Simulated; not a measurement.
# PdRh under changes of volume

One of the cells (15.107 Å³/atom); the others are scaled copies at fixed shape and fractional positions:

```
Pd Rh
1.0
     1.38835    0.80156    4.52502
    -1.38835    0.80156    4.52502
     0.00000   -1.60313    4.52502
Pd Rh
1 1
Direct
  0.00000 0.00000 0.00000
  0.50000 0.50000 0.50000
```

The cell comes from a database or a generator and needn't be the stable form of this composition.

* Program: an electronic-structure code
* Functional: PBE0
* Potentials or basis: built-in PAW
* Cutoff: 420 eV (not typed: the program's choice for these potentials)
* k mesh: 6 × 6 × 6
* Occupations: fermi-dirac, width 0.05 eV
* Spin: no spin polarisation

```tsv
volume (Å³/atom)	energy over the lowest point (meV/atom)	pressure (GPa)
14.515	0.00	-5.1
14.811	13.23	-9.0
15.107	31.93	-12.1
15.403	57.30	-15.1
15.699	?	?
```

**Question.** What does the run at 15.699 Å³/atom give?

**Answer.** Energy over the lowest point 86.77 meV/atom; pressure -17.4 GPa.

Worked out: A Birch-Murnaghan fit of order 2 (a polynomial in V^(-2/3)) to the other rows has its minimum at 14.14 Å³/atom, just outside them, with B0 = V·E''(V) = 208 GPa at fixed shape and positions, which overstates the stiffness. It gives 87.38 meV/atom at 15.699 Å³/atom, against the run's 86.77, and -dE/dV = -17.6 GPa, against -17.4.

Energies are extrapolated to zero smearing.

Caveats: all runs use coarse meshes; the PAW data sets come from PBE, with cores solved anew for the run's functional, which leaves a small shift of forces and pressure; the thresholds are loose for stress.

Timing: 5 timed runs behind this (PBE0 single point; inputs of 2 atoms) took 2 to 2.6 min of wall time each (median 2.2 min), on 2 threads of Intel Xeon at 2.5 GHz (Skylake/Cascade Lake). Launch command: `dft run input.yaml --threads 2 --pin off --max-ram 5632MiB --backend cpu --events-out ev --progress --plain --runs-dir out`. The hosts were shared with other jobs. The program was a development build.
